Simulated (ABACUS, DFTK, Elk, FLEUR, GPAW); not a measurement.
SiC: energy against volume and a worked fit

Symmetry: F-43m, No. 216, cubic system. Conventional cell: a = 4.358 Å, b = 4.358 Å, c = 4.358 Å, α = 90.00°, β = 90.00°, γ = 90.00°. Si (site symmetry -43m) has 4 C at 1.89 Å as nearest neighbours. C (site symmetry -43m) has 4 Si at 1.89 Å as nearest neighbours.

The cell was scaled at fixed shape and fractions and run with ABACUS, PseudoDojo NC SR 0.4.1 PBEsol standard, plane waves, cutoff 1116 eV; PBEsol, k mesh 10 × 10 × 10 on the cell of 2 atoms, fermi-dirac occupations of 0.05 eV, no spin polarisation, no spin-orbit coupling. Energies are those that the program minimises, any entropy of the smearing included.

```tsv
V (Å³/atom)	energy over the lowest row (meV/atom)
9.7252	28.03
9.9321	11.98
10.1391	?
10.3460	0.00
10.5529	2.85
10.7598	10.86
10.9667	23.56
```

Question: Fit the third-order Birch-Murnaghan form, give V0, B0 and B′, and predict the energy left open.

Answer: With y = (V0/V)^(2/3), E = E0 + (9 V0 B0/16) [(y - 1)³ B′ + (y - 1)² (6 - 4y)]. Least squares through the rows shown give V0 = 10.3427 Å³/atom, E0 = 0.00 meV, B0 = 220.5 GPa (1 eV/Å³ = 160.218 GPa) and B′ = 3.87, with a largest miss of 0.01 meV. At V = 10.1391 the form with these constants gives 2.85 meV; the run gave 2.85 meV an atom. Other set-ups at this level, from all their volumes (Å³/atom, GPa): DFTK, PseudoDojo SR PBEsol 0.4.1 standard (PBEsol): V0 10.343, B0 220.5; Elk, all-electron APW+lo, large basis: V0 10.347, B0 221.1; FLEUR, all-electron, FLAPW: V0 10.335, B0 221.1; GPAW, PAW data sets generated for this functional: V0 10.403, B0 221.1. Measured volume: 10.36 Å³/atom at 297 K (a printed reference work), so the fit lies -0.2 % from it. The runs are for a static lattice.

Wall times with 2 atoms in the input, where recorded: PBEsol equation of state in GPAW, 58 s on one thread. Each time covers all that its run computed. The hosts were shared with other jobs, which can slow a run.
